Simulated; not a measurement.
**Te2W: a Te atom hops into a vacancy**

Aim: the barrier for Te6 to jump 3.57 Å into the empty Te site beside it, in a 1×2×1 supercell of Te2W with one Te atom removed. The band relaxes its own ends first.

Program: an electronic-structure code. Level of theory: DFT PBE, plane waves, PAW, scalar-relativistic, no spin polarisation. These are calculated values, not measurements.

## Step 1: Starting point

The cell holds 23 atoms (Te15W8): a = 6.273 Å, b = 6.982 Å, c = 14.049 Å, α = 90.00°, β = 90.00°, γ = 90.00°.

The empty site lies at (7.51, -1.76, 8.98) Å, and Te6 starts at (4.46, 0.00, 8.39) Å. All atoms were shaken by about 0.02 Å to break the symmetry.

The coordinates stand in the first input below.

## Step 2: Nudged elastic band

crystal.atoms is the first end and neb.final_atoms the second, which differs in Te6 alone.

The input, input.yaml:

```yaml
crystal:
  lattice:
    - [6.272649, 0.0, 0.0]
    - [0.0, 6.981592, 0.0]
    - [0.0, 0.0, 14.049056]
  atoms:
    - { symbol: W, position: [0.54088379, -0.00154968, 0.98268686] }
    - { symbol: W, position: [0.46089422, 0.24722266, 0.48724336] }
    - { symbol: W, position: [0.90289081, 0.25169017, -0.00107304] }
    - { symbol: W, position: [0.10512197, -0.00132125, 0.4992185] }
    - { symbol: Te, position: [0.29420094, 0.25298515, 0.09588451] }
    - { symbol: Te, position: [0.71162522, 0.0001634, 0.59728566] }
    - { symbol: Te, position: [0.35383632, -0.0030455, 0.34609244] }
    - { symbol: Te, position: [0.64104325, 0.2481429, 0.84366505] }
    - { symbol: Te, position: [0.8537972, 0.25034443, 0.38908961] }
    - { symbol: Te, position: [0.1498725, -0.00313754, 0.8859824] }
    - { symbol: Te, position: [0.79826629, 0.00151624, 0.13902099] }
    - { symbol: Te, position: [0.1964178, 0.25153863, 0.64357495] }
    - { symbol: W, position: [0.54584106, 0.50172904, 0.98547898] }
    - { symbol: W, position: [0.46391472, 0.74813589, 0.48405761] }
    - { symbol: W, position: [0.90080551, 0.74765336, 0.00111291] }
    - { symbol: W, position: [0.09972703, 0.49881913, 0.4981358] }
    - { symbol: Te, position: [0.2958923, 0.74916772, 0.09813303] }
    - { symbol: Te, position: [0.71066402, 0.50129886, 0.59648234] }
    - { symbol: Te, position: [0.3590004, 0.49676385, 0.34455706] }
    - { symbol: Te, position: [0.64327635, 0.74978429, 0.84381985] }
    - { symbol: Te, position: [0.8463905, 0.75226721, 0.38733823] }
    - { symbol: Te, position: [0.14685428, 0.49555101, 0.8889433] }
    - { symbol: Te, position: [0.80141746, 0.49802417, 0.14043562] }
kpoints:
  mp_grid: { grid: [2, 2, 1] }
magnetization:
  spin_polarized: false
scf:
  occupations: { method: fermi_dirac, width: 0.05 }
hamiltonian:
  pseudopotentials: { kind: paw }
  xc: pbe
basis:
  ecutwfc: 420
neb:
  images: 5
  relax_end_points: true
  climbing: true
  f_tol: 0.1
  max_iterations: 40
  order_check: false
  final_atoms:
    - { symbol: W, position: [0.54088379, -0.00154968, 0.98268686] }
    - { symbol: W, position: [0.46089422, 0.24722266, 0.48724336] }
    - { symbol: W, position: [0.90289081, 0.25169017, -0.00107304] }
    - { symbol: W, position: [0.10512197, -0.00132125, 0.4992185] }
    - { symbol: Te, position: [0.29420094, 0.25298515, 0.09588451] }
    - { symbol: Te, position: [1.19767009, -0.25255514, 0.63911693] }
    - { symbol: Te, position: [0.35383632, -0.0030455, 0.34609244] }
    - { symbol: Te, position: [0.64104325, 0.2481429, 0.84366505] }
    - { symbol: Te, position: [0.8537972, 0.25034443, 0.38908961] }
    - { symbol: Te, position: [0.1498725, -0.00313754, 0.8859824] }
    - { symbol: Te, position: [0.79826629, 0.00151624, 0.13902099] }
    - { symbol: Te, position: [0.1964178, 0.25153863, 0.64357495] }
    - { symbol: W, position: [0.54584106, 0.50172904, 0.98547898] }
    - { symbol: W, position: [0.46391472, 0.74813589, 0.48405761] }
    - { symbol: W, position: [0.90080551, 0.74765336, 0.00111291] }
    - { symbol: W, position: [0.09972703, 0.49881913, 0.4981358] }
    - { symbol: Te, position: [0.2958923, 0.74916772, 0.09813303] }
    - { symbol: Te, position: [0.71066402, 0.50129886, 0.59648234] }
    - { symbol: Te, position: [0.3590004, 0.49676385, 0.34455706] }
    - { symbol: Te, position: [0.64327635, 0.74978429, 0.84381985] }
    - { symbol: Te, position: [0.8463905, 0.75226721, 0.38733823] }
    - { symbol: Te, position: [0.14685428, 0.49555101, 0.8889433] }
    - { symbol: Te, position: [0.80141746, 0.49802417, 0.14043562] }
```

The run is started by

```sh
$ dft run input.yaml --threads 4 --pin off --max-ram 8192MiB --backend cpu --events-out ev --progress --plain --runs-dir out
```

Standard output, cut to the lines that bear on the results:

```text
Warning: neb: disabling space-group detection — the band's intermediate images generally break the endpoint symmetry, so no spatial operation reduces the k-mesh or symmetrises the density, except that a semilocal band can use its path's symmetry ahead of convergence; time reversal is [...]
Warning: RAYON_NUM_THREADS=4 ignored (pool sized by the plan → 4); use --threads N
[...]
Pseudopotentials: kind: paw
Pseudopotential: W, paw, valence charge 14, recommended cutoff 420 eV (normal), W.paw
Pseudopotential: Te, paw, valence charge 16, recommended cutoff 420 eV (normal), Te.paw
Functional definition: PBE
[...]
parallel-image band execution: 2 concurrent image workers
NEB image 0
Crystal: 23 atoms, lattice volume = 615.251 Å³
Basis set: ecut = 420 eV, 12069 PW (Γ), exchange–correlation on 90×96×192 points (8 copies of the dense FFT grid, shifted against one another)
Bands: 212, of which v1, the nominal top of the filled ones, is band 176 counted from 1 (175 counted from 0)
Symmetry: 1 space group operations
k-points: 4
[...]
SCF iter   1: F=—  HF=-187777.060198 eV  |F-HF|=—  |Δ(HF+E_count)|=         —  Δρ=5.28e-3  dr2=2.25e-1  ethr=1.77e-3  ⟨swp⟩=6.0  Hψ=3599  notcnv=0  defer=11
[...]
NSCF: frozen V_eff on 4 k-points
NEB image 6
[...]
NSCF: frozen V_eff on 4 k-points
NEB end point (image 0): max|allowed force component| = 1.763e0 eV/Å (the criterion of neb.relax_end_points is 2.000e-2)
NEB end point (image 6): max|allowed force component| = 1.107e0 eV/Å (the criterion of neb.relax_end_points is 2.000e-2)
NEB image 0, for its relaxation
[...]
NEB image 0, for its relaxation
[...]
NEB image 0, for its relaxation
[...]
NEB image 0, for its relaxation
[...]
NEB image 0, for its relaxation
[...]
SCF iter   6: F=-187777.440133 eV  HF=-187777.440133 eV  |F-HF|=6.79e-8  |Δ(HF+E_count)|=   3.03e-9  Δρ=2.49e-6  dr2=9.13e-8  ethr=2.84e-11  ⟨swp⟩=4.5  Hψ=2558  notcnv=0
[...]
NEB image 0, for its relaxation
```

## Step 3: The output, continued

Output, continued, cut to the lines that bear on the results:

```text
SCF iter   1: F=—  HF=-187777.441169 eV  |F-HF|=—  |Δ(HF+E_count)|=         —  Δρ=1.25e-3  dr2=1.82e-2  ethr=2.33e-5  ⟨swp⟩=5.5  Hψ=2001  notcnv=0  defer=80
[...]
NEB image 0, for its relaxation
[...]
NEB image 0
[...]
NSCF: frozen V_eff on 4 k-points
NEB end point (image 0): relaxed in 48 SCF iterations, 0.387780 eV lower, largest move of an atom 0.201 Å; not tested for a saddle point
NEB image 6, for its relaxation
[...]
NEB image 6, for its relaxation
[...]
NEB image 6, for its relaxation
[...]
NEB image 6, for its relaxation
[...]
NEB image 6, for its relaxation
[...]
NEB image 6, for its relaxation
[...]
NEB image 6, for its relaxation
[...]
NEB image 6, for its relaxation
[...]
NEB image 6
[...]
NSCF: frozen V_eff on 4 k-points
NEB end point (image 6): relaxed in 61 SCF iterations, 0.400302 eV lower, largest move of an atom 0.279 Å; not tested for a saddle point
NEB image 1
SCF iter   1: F=—  HF=-187776.618515 eV  |F-HF|=—  |Δ(HF+E_count)|=         —  Δρ=5.44e-3  dr2=3.50e-1  ethr=1.77e-3  ⟨swp⟩=6.0  Hψ=3461  notcnv=0  defer=10
```

## Step 4: More of the same log

The log, continued, cut to the lines that bear on the results:

```text
[...]
SCF iter   2: F=—  HF=-187776.651338 eV  |F-HF|=—  |Δ(HF+E_count)|=   3.28e-2  Δρ=3.38e-3  dr2=2.62e-1  ethr=9.93e-5  ⟨swp⟩=2.5  Hψ=1265  notcnv=0  defer=84
[...]
NEB image 2
[...]
NEB image 3
[...]
NEB image 4
[...]
NEB image 5
[...]
SCF iter   9: F=-187777.064262 eV  HF=-187777.064262 eV  |F-HF|=3.26e-9  |Δ(HF+E_count)|=   8.57e-8  Δρ=1.91e-6  dr2=3.77e-8  ethr=2.84e-11  ⟨swp⟩=4.8  Hψ=2541  notcnv=0
[...]
NEB iter   1: max|band force component| = 1.072e1 eV/Å  barrier→ = 3.8021 eV  barrier← = 4.3874 eV  Δτ_max = 0.2000 Å  (69 SCF iters)
[...]
NEB iter   4: max|band force component| = 7.193e-1 eV/Å  barrier→ = 1.4364 eV  barrier← = 2.0218 eV  CI = image 3  Δτ_max = 0.2000 Å  (46 SCF iters)
[...]
NEB iter   7: max|band force component| = 2.744e-1 eV/Å  barrier→ = 1.3712 eV  barrier← = 1.9565 eV  CI = image 3  Δτ_max = 0.0998 Å  (43 SCF iters)
[...]
    - { symbol: W, position: [0.519248997944056, 0.4903052472632986, 0.9857022179965882] }
    - { symbol: W, position: [0.491210270806243, 0.7533346743423454, 0.4849819439422862] }
    - { symbol: W, position: [0.8729500232917831, 0.734238132174761, -0.0018426488240316642] }
    - { symbol: W, position: [0.13777677711716985, 0.5478649737752579, 0.5011008843431992] }
    - { symbol: Te, position: [0.2671979348485972, 0.7427177452268996, 0.094621393052304] }
    - { symbol: Te, position: [0.7162606723917678, 0.4735628771537583, 0.5998151145241705] }
    - { symbol: Te, position: [0.3747991386213105, 0.5144493352339716, 0.33892383164564316] }
    - { symbol: Te, position: [0.6073280477563983, 0.7435596917721589, 0.8439897376947881] }
    - { symbol: Te, position: [0.8884127722725341, 0.7651152118539101, 0.3816219833210982] }
    - { symbol: Te, position: [0.12753667107120747, 0.49437864408421356, 0.8845646744885655] }
    - { symbol: Te, position: [0.7804362810544067, 0.49364739790876605, 0.14431724627869114] }
```

Run time: 12 min. Hardware: 4 threads of Arm Neoverse V2, shared host; peak memory 3.6 GiB.

## Step 5: The band, image by image

Images 0 and 6 are the ends. Energies count from image 0; the path length is the program's own measure over all atoms.

| image | path (Å) | energy (eV) | Te6 x y z (Å) | band force (eV/Å) |
| --- | --- | --- | --- | --- |
| 0 | 0.000 | 0.0000 | 4.39 -0.08 8.41 | - |
| 1 | 0.932 | 0.0188 | 4.62 -0.10 8.44 | 0.009 |
| 2 | 1.864 | 0.6888 | 5.17 -0.61 8.68 | 0.035 |
| 3* | 2.796 | 1.3337 | 5.87 -1.09 8.96 | 0.031 |
| 4 | 3.756 | 0.4217 | 6.66 -1.44 9.07 | 0.011 |
| 5 | 4.715 | -0.5496 | 7.41 -1.68 9.00 | 0.016 |
| 6 | 5.675 | -0.5853 | 7.37 -1.72 9.02 | - |

The star marks the climbing image.

image, energy (eV) and a bar:
```
        0      0.000 #########
        1      0.019 #########
        2      0.689 ####################
        3      1.334 ##############################
        4      0.422 ################
        5     -0.550 #
        6     -0.585
```

The top of the band by iteration:

| iteration | highest image above image 0 (eV) | largest band force (eV/Å) |
| --- | --- | --- |
| 1 | 3.8021 | 10.718 |
| 2 | 1.6775 | 1.369 |
| 3 | 1.4906 | 0.632 |
| 4 | 1.4364 | 0.719 |
| 5 | 1.4097 | 0.874 |
| 6 | 1.3880 | 0.525 |
| 7 | 1.3712 | 0.274 |
| 8 | 1.3642 | 0.126 |
| 9 | 1.3533 | 0.133 |
| 10 | 1.3413 | 0.093 |
| 11 | 1.3423 | 0.211 |
| 12 | 1.3362 | 0.103 |
| 13 | 1.3337 | 0.035 |

Positions of all images (Å):

```xyz
23
Lattice="6.273 0.000 0.000 0.000 6.982 0.000 0.000 0.000 14.049" Properties=species:S:1:pos:R:3 pbc="T T T" image=0 dE=0.0000
W     3.481    0.015   13.820
W     2.806    1.747    6.875
W     5.701    1.745   -0.044
W     0.618   -0.112    7.036
Te    1.888    1.742    1.334
Te    4.386   -0.081    8.408
Te    2.179    0.003    4.840
Te    4.081    1.741   11.798
Te    5.313    1.739    5.547
Te    1.010   -0.013   12.449
Te    5.105    0.003    1.976
Te    1.160    1.740    9.022
W     3.480    3.467   13.821
W     2.719    5.221    6.863
W     5.694    5.229   -0.024
W     0.618    3.590    7.033
Te    1.897    5.232    1.329
Te    4.391    3.563    8.414
Te    2.177    3.475    4.831
Te    4.068    5.232   11.827
Te    5.271    5.230    5.448
Te    1.012    3.495   12.445
Te    5.106    3.481    1.980
23
Lattice="6.273 0.000 0.000 0.000 6.982 0.000 0.000 0.000 14.049" Properties=species:S:1:pos:R:3 pbc="T T T" image=1 dE=0.0188
W     3.312   -0.004   13.813
W     3.033    1.737    6.891
W     5.540    1.728   -0.048
W     0.845   -0.136    7.052
Te    1.728    1.726    1.330
Te    4.621   -0.105    8.436
Te    2.397   -0.003    4.857
Te    3.930    1.727   11.799
Te    5.541    1.732    5.570
Te    0.843   -0.027   12.441
Te    4.952   -0.015    1.963
Te    1.373    1.730    9.027
W     3.312    3.456   13.814
W     2.952    5.218    6.878
W     5.530    5.216   -0.039
W     0.843    3.596    7.051
Te    1.730    5.217    1.329
Te    4.612    3.545    8.435
Te    2.391    3.469    4.852
Te    3.891    5.216   11.817
Te    5.497    5.223    5.453
Te    0.844    3.479   12.440
Te    4.952    3.468    1.965
23
Lattice="6.273 0.000 0.000 0.000 6.982 0.000 0.000 0.000 14.049" Properties=species:S:1:pos:R:3 pbc="T T T" image=2 dE=0.6888
W     3.247   -0.014   13.837
W     3.024    1.839    6.774
W     5.479    1.737   -0.028
W     1.002   -0.162    7.012
Te    1.664    1.718    1.357
Te    5.167   -0.614    8.678
Te    2.517    0.041    4.800
Te    3.867    1.703   11.822
Te    5.588    1.776    5.623
Te    0.777   -0.034   12.471
Te    4.908   -0.030    1.959
Te    1.457    1.797    8.960
W     3.243    3.430   13.839
W     3.096    5.271    6.859
W     5.469    5.179   -0.031
W     0.922    3.735    7.034
Te    1.665    5.200    1.336
Te    4.615    3.357    8.456
Te    2.405    3.567    4.804
Te    3.802    5.194   11.846
Te    5.587    5.289    5.383
Te    0.783    3.462   12.440
Te    4.892    3.457    1.995
23
Lattice="6.273 0.000 0.000 0.000 6.982 0.000 0.000 0.000 14.049" Properties=species:S:1:pos:R:3 pbc="T T T" image=3 dE=1.3337
W     3.266   -0.016   13.845
W     2.951    1.858    6.680
W     5.488    1.767   -0.016
W     1.031   -0.113    6.993
Te    1.679    1.715    1.373
Te    5.865   -1.093    8.957
Te    2.510    0.035    4.732
Te    3.886    1.692   11.831
Te    5.560    1.792    5.681
Te    0.779   -0.037   12.507
Te    4.925   -0.041    1.944
Te    1.467    1.894    8.929
W     3.257    3.423   13.848
W     3.081    5.259    6.814
W     5.476    5.126   -0.026
W     0.864    3.825    7.040
Te    1.676    5.185    1.329
Te    4.493    3.306    8.427
Te    2.351    3.592    4.762
Te    3.810    5.191   11.857
Te    5.573    5.342    5.361
Te    0.800    3.452   12.427
Te    4.895    3.446    2.028
23
Lattice="6.273 0.000 0.000 0.000 6.982 0.000 0.000 0.000 14.049" Properties=species:S:1:pos:R:3 pbc="T T T" image=4 dE=0.4217
W     3.295   -0.037   13.847
W     2.954    1.877    6.688
W     5.512    1.755   -0.004
W     0.896    0.018    6.962
Te    1.709    1.709    1.371
Te    6.664   -1.435    9.075
Te    2.468    0.034    4.759
Te    3.919    1.690   11.837
Te    5.523    1.804    5.579
Te    0.807   -0.038   12.518
Te    4.940   -0.046    1.961
Te    1.442    1.853    8.936
W     3.287    3.435   13.847
W     2.953    5.214    6.795
W     5.506    5.134   -0.016
W     0.790    3.694    7.020
Te    1.703    5.184    1.344
Te    4.458    3.470    8.384
Te    2.305    3.563    4.742
Te    3.865    5.195   11.843
Te    5.451    5.346    5.463
Te    0.828    3.443   12.440
Te    4.915    3.446    2.032
23
Lattice="6.273 0.000 0.000 0.000 6.982 0.000 0.000 0.000 14.049" Properties=species:S:1:pos:R:3 pbc="T T T" image=5 dE=-0.5496
W     3.367   -0.031   13.848
W     2.863    1.876    6.753
W     5.582    1.753    0.003
W     0.785    0.088    6.984
Te    1.789    1.727    1.351
Te    7.411   -1.676    8.998
Te    2.323    0.028    4.792
Te    3.989    1.715   11.843
Te    5.368    1.757    5.468
Te    0.880   -0.021   12.512
Te    4.995   -0.024    1.990
Te    1.321    1.759    9.019
W     3.361    3.475   13.842
W     2.815    5.181    6.776
W     5.581    5.186   -0.004
W     0.687    3.493    6.997
Te    1.784    5.211    1.354
Te    4.422    3.525    8.380
Te    2.207    3.528    4.732
Te    3.976    5.219   11.833
Te    5.323    5.306    5.556
Te    0.891    3.469   12.469
Te    4.979    3.472    2.024
23
Lattice="6.273 0.000 0.000 0.000 6.982 0.000 0.000 0.000 14.049" Properties=species:S:1:pos:R:3 pbc="T T T" image=6 dE=-0.5853
W     3.578   -0.006   13.857
W     2.647    1.835    6.764
W     5.791    1.767    0.008
W     0.601   -0.016    6.989
Te    1.999    1.743    1.354
Te    7.366   -1.723    9.021
Te    2.132   -0.005    4.790
Te    4.185    1.733   11.843
Te    5.150    1.709    5.516
Te    1.088   -0.006   12.523
Te    5.194   -0.006    2.004
Te    1.072    1.713    9.013
W     3.572    3.485   13.847
W     2.654    5.136    6.763
W     5.791    5.203    0.009
W     0.504    3.495    7.002
Te    1.999    5.227    1.355
Te    4.244    3.485    8.381
Te    2.023    3.486    4.726
Te    4.187    5.237   11.843
Te    5.155    5.260    5.498
Te    1.099    3.485   12.477
Te    5.177    3.484    2.031
```

## Step 6: Results

| quantity | value |
| --- | --- |
| relaxation of the ends | 0.388 eV lower, moves up to 0.20 Å; 0.400 eV lower, moves up to 0.28 Å |
| barrier forwards | 1.33 eV |
| barrier backwards | 1.92 eV |
| second end relative to first | -0.585 eV |
| highest image | 3 of 0 to 6, climbing |
| band iterations | 13 |

The top lies 1.33 eV above the first end, or 52 kT at room temperature. The second end lies 0.59 eV below the first, so the ends are not equivalent, and the barrier differs by direction (1.33 forwards, 1.92 eV back). The input switches the test of curvatures off, so the top was not shown to be a first-order saddle. In 23 atoms the vacancy feels its images, and neither cell size nor mesh was tested. The k-mesh is coarse.
